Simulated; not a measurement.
## InAs: what 4 defects on In sites do to their neighbours

Host: InAs (zinc blende type, F-43m), a cell from the COD. Each run holds one defect in a supercell and relaxes the ions at the host's lattice; DFT with the program (plane waves and PAW, scalar-relativistic, PBE). Charged cells have a uniform background.

| defect | cell charge | atoms in the cell | neighbours in the host (Å) | after relaxing (Å) | change (%) | gap on the mesh (eV) |
| --- | --- | --- | --- | --- | --- | --- |
| Be for In | -1 | 54 | 4 As at 2.62 | ? | ? | ? |
| Al for In | 0 | 54 | 4 As at 2.62 | 2.48 | -5.4 | none |
| Zn for In | -1 | 54 | 4 As at 2.62 | 2.46 | -6.1 | none |
| Ga for In | 0 | 54 | 4 As at 2.62 | 2.49 | -5.1 | none |

(1) Estimate the withheld values for Be for In (-1).

Results:

(1) after relaxing (Å): 2.31; change (%): -11.9; gap on the mesh (eV): none. The neighbours move inwards in every case. The widest shell is that of Ga for In (-5.1 %), the tightest that of Be for In (-1) (-11.9 %).

The perfect cells hold 54 atoms, so the defects feel their images. No gap above 0.1 eV remains in the cells of Be for In (-1), Al for In, Zn for In (-1) and Ga for In, so the state there may be spread over the cell or only partly filled; the count of electrons, a small gap of the host in PBE or the small cell can cause that. The atoms started on their sites, so minima off the site may be missed. Runs in which the defect rebuilt its surroundings (a neighbour moved by more than 0.75 Å, or the shell split) are left out, so the table shows the tamer cases.

Timing: 4 timed runs behind this (inputs of 54 atoms) needed 1.9 to 3.6 min of wall time each, on 4 threads of various Intel Xeon processors. Launch command: `dft run input.yaml --threads 4 --pin off --max-ram 8192MiB --backend cpu --events-out ev --progress --plain --runs-dir out`. The machines were shared, so the times are rough. The program was a development build.
